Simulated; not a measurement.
The system is MoSe2.

```
Mo Se
1.0
     3.28800    0.00000    0.00000
    -1.64400    2.84749    0.00000
     0.00000    0.00000   12.90000
Mo Se
2 4
Direct
  0.66667 0.33333 0.75000
  0.33333 0.66667 0.25000
  0.66667 0.33333 0.37500
  0.33333 0.66667 0.87500
  0.66667 0.33333 0.12500
  0.33333 0.66667 0.62500
```

```yaml
Program: an electronic-structure code
Task: relaxation of cell and atoms
Functional: PBE
Potentials_or_basis: built-in PAW
Cutoff: "420 eV (not typed: the program's choice for these potentials)"
k_mesh: 9 × 9 × 2
Occupations: fermi-dirac, width 0.05 eV
Spin: no spin polarisation
Hubbard_terms: Mo d U = 6 eV
```

At the start: volume 20.13 Å³/atom.

Q: How do energy, volume and symmetry change on relaxing?

A: It ends after 14 steps and the volume is 24.01 Å³/atom (+19.3 %); space group P6_3/mmc (No. 194, to 0.05 Å).

The path:
```tsv
step	energy change (eV)	largest force (eV/Å)	volume (Å³)
1	0.0000	1.0441	120.78
2	-0.1478	0.6662	131.16
3	-0.1946	0.1895	136.73
4	-0.2213	0.0109	134.04
5	-0.2234	0.0237	135.08
6	-0.2254	0.0183	137.65
7	-0.2255	0.0015	138.27
8	-0.2297	0.0025	138.27
9	-0.2307	0.0114	140.21
10	-0.2309	0.0043	141.02
11	-0.2310	0.0166	143.57
12	-0.2310	0.0004	144.01
13	-0.2310	0.0005	144.08
14	-0.2317	0.0004	144.08
```

Final structure:
```
Mo Se
1.0
     3.33092    0.00000    0.00000
    -1.66546    2.88466    0.00000
     0.00000    0.00000   14.99515
Mo Se
2 4
Direct
  0.66667 0.33333 0.75000
  0.33333 0.66667 0.25000
  0.66667 0.33333 0.36082
  0.33333 0.66667 0.86082
  0.66667 0.33333 0.13918
  0.33333 0.66667 0.63918
```

Caveat: the volume moved by over 15 %; the plane-wave basis is chosen anew once the cell has moved, so the energies of steps on either side of that aren't comparable; this functional lacks dispersion, which binds the layers, so the pressure and a relaxed spacing across them are unreliable, and here the layers came unbound; the volume moved by +19 % from the deposited cell, more than functionals usually miss.

A run of the PBE+U cell relaxation behind this (6 atoms in its input) took 78 s of wall time on 2 threads of Arm Neoverse V2. The command was `dft run input.yaml --threads 2 --pin off --max-ram 5120MiB --backend cpu --events-out ev --progress --plain --runs-dir out`. The host was shared, and the program was a development build.
